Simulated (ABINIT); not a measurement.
Runs of ABINIT 10.8.3 (patched build) on CaF2 (Fluorite). The structure is cubic, space group Fm-3m (No. 225). Conventional cell: a = 5.462 Å, b = 5.462 Å, c = 5.462 Å, α = 90.00°, β = 90.00°, γ = 90.00°. Around Ca (site symmetry m-3m) lie 8 F at 2.37 Å. F (site symmetry -43m) has 4 Ca at 2.37 Å as nearest neighbours. 

```csv
task,level,potentials or basis,k mesh,cutoff (eV),smearing,fine-grid cutoff,most SCF steps,thinning of the exchange mesh (fockdownsampling),dielectric constant that sets the share,stop of the response cycle (tolvrs),gap on the mesh (eV),V0 of scaled cells (Å³/atom),B0 (GPa)
equation of state,PBEsol,JTH PAW PBE v2.0,8 × 8 × 8,626,fermi-dirac 0.05 eV,1224.51 eV,-,-,-,-,-,(c),88
single point,PBE,PseudoDojo NC SR PBE v0.4.1 standard,6 × 6 × 6,952,fermi-dirac 0.05 eV,-,-,-,-,-,7.33,-,-
equation of state,r2SCAN,JTH PAW PBE v2.0,7 × 7 × 7,762,fermi-dirac 0.05 eV,1360.57 eV,-,-,-,-,-,(a),89
band structure,TB-mBJ,JTH PAW LDA v2.0,8 × 8 × 8,762,fermi-dirac 0.05 eV,1360.57 eV,-,-,-,-,(b),-,-
band structure,r2SCAN,JTH PAW PBE v2.0,8 × 8 × 8,762,fermi-dirac 0.05 eV,1360.57 eV,-,-,-,-,7.95,-,-
single point,PBE-EpsX,SPMS NC PBE v1.0,6 × 6 × 6,952,fermi-dirac 0.05 eV,-,60,2 × 2 × 2,2.27189,-,12.26,-,-
```

Alike in all rows: no spin polarisation; cell as given.

Problem. Estimate the missing entries.

Solution. (a) 13.40; (b) 10.23; (c) 13.27.

Caveats: the PAW data sets were made with another functional, which shifts forces and pressure a little (some runs); pressures at fixed basis lie under the slope of the energies (some runs); the constant c of TB-mBJ comes from the pseudo density here, which moves gaps by up to 0.3 eV between sets of potentials (some runs); exact exchange is summed on a coarse mesh, which widens gaps by tenths of an eV (some runs); the potentials were made for another functional, which shifts forces and pressure (some runs).

A k mesh can miss the band edges.

Wall times with 3 atoms in the input: PBE single point, 8.3 s on 4 MPI ranks; PBEsol equation of state, 3.1 min on one thread; r2SCAN band structure, 5.2 min on one thread; r2SCAN equation of state, 6.7 min on one thread; TB-mBJ band structure, 14 min on one thread; PBE-EpsX single point, 31 min on 4 MPI ranks. They ran on various Arm Neoverse processors. Launch command of the longest: `mpirun --bind-to none -np 4 abinit run.abi > log 2>&1`. Each time covers all that its run computed. The hosts were shared, so the times are rough.
